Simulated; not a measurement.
Geometry optimisation: input, command and trajectory.

```yaml
crystal:
  lattice:
    - [-2.265514, 2.265514, 5.348061]
    - [2.265514, -2.265514, 5.348061]
    - [2.265514, 2.265514, -5.348061]
  atoms:
    - { symbol: Ba, position: [0.0, 0.0, 0.0] }
    - { symbol: As, position: [0.631932, 0.631932, 0.0] }
    - { symbol: As, position: [0.368068, 0.368068, 0.0] }
    - { symbol: Pd, position: [0.25, 0.75, 0.5] }
    - { symbol: Pd, position: [0.75, 0.25, 0.5] }
basis:
  ecutwfc: 420
kpoints:
  mp_grid: { grid: [12, 12, 12] }
hamiltonian:
  xc: pbe
scf:
  occupations: { method: gaussian, width: 0.1 }
output:
  forces: true
  stress: true
  eigenvalues: true
  write_density: true
  write_potential: true
  elf: true
  volumetric_format: npy
relax:
  adjacent_minimum: "off"
  f_tol: 0.005
  max_steps: 80
  cell: { stress_tol: 0.05 }
```

```bash
dft run input.yaml --threads 2 --pin off --max-ram 5120MiB --backend cpu --events-out ev --progress --plain --runs-dir out
```

Method: DFT PBE, scalar-relativistic, plane waves, PAW.

Of 5 frames 4 are shown, positions in Å and forces in eV/Å; the SCF threshold varies from step to step. Steps run on the plane waves of an earlier cell, with a Pulay correction in the pressure. The basis is chosen afresh for the last frame, the zero of the energies, and at times for earlier ones too; energy and pressure step there, also at an unchanged geometry.

```xyz
5
Lattice="-2.2655 2.2655 5.3481 2.2655 -2.2655 5.3481 2.2655 2.2655 -5.3481" Properties=species:S:1:pos:R:3:forces:R:3 pbc="T T T" step=1 free_energy_over_end_meV_per_atom=0.53 pressure_GPa=-0.65
Ba    0.0000    0.0000    0.0000    0.0000    0.0000    0.0000
As    0.0000    0.0000    6.7592    0.0000    0.0000   -0.0049
As    0.0000    0.0000    3.9369    0.0000    0.0000    0.0049
Pd    2.2655    0.0000    2.6740    0.0000    0.0000    0.0000
Pd    0.0000    2.2655    2.6740    0.0000    0.0000    0.0000
5
Lattice="-2.2570 2.2570 5.3213 2.2570 -2.2570 5.3213 2.2570 2.2570 -5.3213" Properties=species:S:1:pos:R:3:forces:R:3 pbc="T T T" step=2 free_energy_over_end_meV_per_atom=0.04 pressure_GPa=0.23
Ba    0.0000    0.0000    0.0000    0.0000    0.0000    0.0000
As    0.0000    0.0000    6.7173    0.0000    0.0000   -0.0311
As    0.0000    0.0000    3.9253    0.0000    0.0000    0.0311
Pd    2.2570    0.0000    2.6606    0.0000    0.0000    0.0000
Pd    0.0000    2.2570    2.6606    0.0000    0.0000    0.0000
5
Lattice="-2.2598 2.2598 5.3190 2.2598 -2.2598 5.3190 2.2598 2.2598 -5.3190" Properties=species:S:1:pos:R:3:forces:R:3 pbc="T T T" step=3 free_energy_over_end_meV_per_atom=-0.02 pressure_GPa=0.04
Ba    0.0000    0.0000    0.0000    0.0000    0.0000    0.0000
As    0.0000    0.0000    6.7136    0.0000    0.0000   -0.0171
As    0.0000    0.0000    3.9244    0.0000    0.0000    0.0171
Pd    2.2598    0.0000    2.6595    0.0000    0.0000    0.0000
Pd    0.0000    2.2598    2.6595    0.0000    0.0000    0.0000
5
Lattice="-2.2613 2.2613 5.3115 2.2613 -2.2613 5.3115 2.2613 2.2613 -5.3115" Properties=species:S:1:pos:R:3:forces:R:3 pbc="T T T" step=5 free_energy_over_end_meV_per_atom=0.00 pressure_GPa=-0.01
Ba    0.0000    0.0000    0.0000    0.0000    0.0000    0.0000
As    0.0000    0.0000    6.7011    0.0000    0.0000   -0.0024
As    0.0000    0.0000    3.9218    0.0000    0.0000    0.0024
Pd    2.2613    0.0000    2.6557    0.0000    0.0000    0.0000
Pd    0.0000    2.2613    2.6557    0.0000    0.0000    0.0000
```

The run took 110 s on 2 threads of Arm Neoverse V2 (shared host), peak memory 0.86 GiB.